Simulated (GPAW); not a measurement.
V:

```
V
1.0
    -1.51435    1.51435    1.51435
     1.51435   -1.51435    1.51435
     1.51435    1.51435   -1.51435
V
1
Direct
  0.00000 0.00000 0.00000
```

| Item | Value |
| --- | --- |
| Program | GPAW 26.7.0 |
| Task | relaxation of cell and atoms |
| Functional | PBEsol |
| Potentials or basis | PAW data sets generated in the run's folder for this functional |
| Cutoff | 600 eV |
| Basis | pw |
| k mesh | 12 × 12 × 12 |
| Occupations | fermi-dirac, width 0.05 eV |
| Spin | collinear spin, ferromagnetic start |
| Starting moments | [2.0] μB |

At the start: pressure -10.7 GPa; volume 13.89 Å³/atom.

**Question.** Where does the relaxation end?

**Answer.** Over 7 steps the energy falls by 29.5 meV/atom and the volume is 13.05 Å³/atom (-6.1 %); space group Im-3m (No. 229, to 0.05 Å); moment 0.00 μB per cell.

Step by step:
```tsv
step	energy change (eV)	largest force (eV/Å)	pressure (GPa)	volume (Å³)
1	0.0000	0.0000	-10.72	13.89
2	-0.0203	0.0000	-6.24	13.51
3	-0.0288	0.0000	1.77	12.93
4	-0.0290	0.0000	1.56	12.95
5	-0.0292	0.0000	1.16	12.97
6	-0.0294	0.0000	0.63	13.01
7	-0.0295	0.0000	0.04	13.05
```

Final structure:
```yaml
crystal:
  lattice:
    - [-1.48306, 1.48306, 1.48306]
    - [1.48306, -1.48306, 1.48306]
    - [1.48306, 1.48306, -1.48306]
  atoms:
    - { symbol: V, position: [0.00000, 0.00000, 0.00000] }
```

Caveat: each step starts from the last one's moments, so a moment once lost doesn't come back; the real-space grid changes only in steps as the cell moves.

Time and hardware: the PBEsol cell relaxation behind this took 78 s (wall time) on one thread of Intel Xeon Platinum 8488C (Sapphire Rapids). The host was shared with other jobs, which can slow a run.
